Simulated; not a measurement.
Squeezing and stretching Al5C3N

Reference cell: a structure deposited in the COD, its atoms then relaxed with PBE in this cell.

Space group P6_3mc (No. 186); a = 3.2810, c = 21.6700 Å, γ = 120.00°.

| site | Wyckoff | site symmetry | x | y | z |
| --- | --- | --- | --- | --- | --- |
| Al1 | 2a | 3m. | 0.0000 | 0.0000 | 0.1591 |
| Al3 | 2b | 3m. | 0.3333 | 0.6667 | 0.2626 |
| Al5 | 2b | 3m. | 0.3333 | 0.6667 | 0.0446 |
| Al7 | 2a | 3m. | 0.0000 | 0.0000 | 0.3476 |
| Al9 | 2b | 3m. | 0.3333 | 0.6667 | 0.4528 |
| C11 | 2a | 3m. | 0.0000 | 0.0000 | 0.0020 |
| C13 | 2a | 3m. | 0.0000 | 0.0000 | 0.2489 |
| C15 | 2b | 3m. | 0.3333 | 0.6667 | 0.3657 |
| N | 2b | 3m. | 0.3333 | 0.6667 | 0.1297 |

One atom of each set is listed.

Computed with an electronic-structure code: DFT, PBE, plane waves and PAW, scalar-relativistic, 420 eV cutoff, Γ-centred 10×10×2 k-points, Fermi–Dirac smearing 0.02 eV.

The cell is scaled uniformly, and the ions relax again at each size.

| V/V₀ | pressure (GPa) | gap on the k-mesh (eV) |
| --- | --- | --- |
| 0.95 | 14.4 | 0.73 |
| 0.96 | 12.1 | 0.74 |
| 0.97 | 10.0 | 0.76 |
| 1.00 | 4.2 | 0.80 |
| 1.02 | ? | ? |

Task: Estimate the row at V/V₀ = 1.02 and the bulk modulus.

Result: pressure (GPa): 0.8; gap on the k-mesh (eV): 0.83. Worked: a parabola in ln(V/V₀) through the other 4 rows gives 0.8 GPa there. It crosses zero pressure at V/V₀ = 1.025, the equilibrium volume of this functional, where the bulk modulus is B = −dP/d ln V = 161 GPa. The shape of the cell is held, so in this non-cubic crystal both values are those of uniform scaling, and B is an upper bound to the hydrostatic one. The gap rises as the cell grows, by 0.015 eV per per cent of volume.

PBE gaps are too small, by a third to a half in many semiconductors; their changes with volume are better.

Cost: 5 timed runs behind this (inputs of 18 atoms) needed 41 to 74 s of wall time each (median 45 s), on one thread of Intel Xeon Platinum 8488C (Sapphire Rapids). Launch command: `dft run input.yaml --threads 1 --pin off --max-ram 3072MiB --backend cpu --events-out ev --progress --plain --runs-dir out`. The hosts were shared, so the times are rough. The program was a development build.
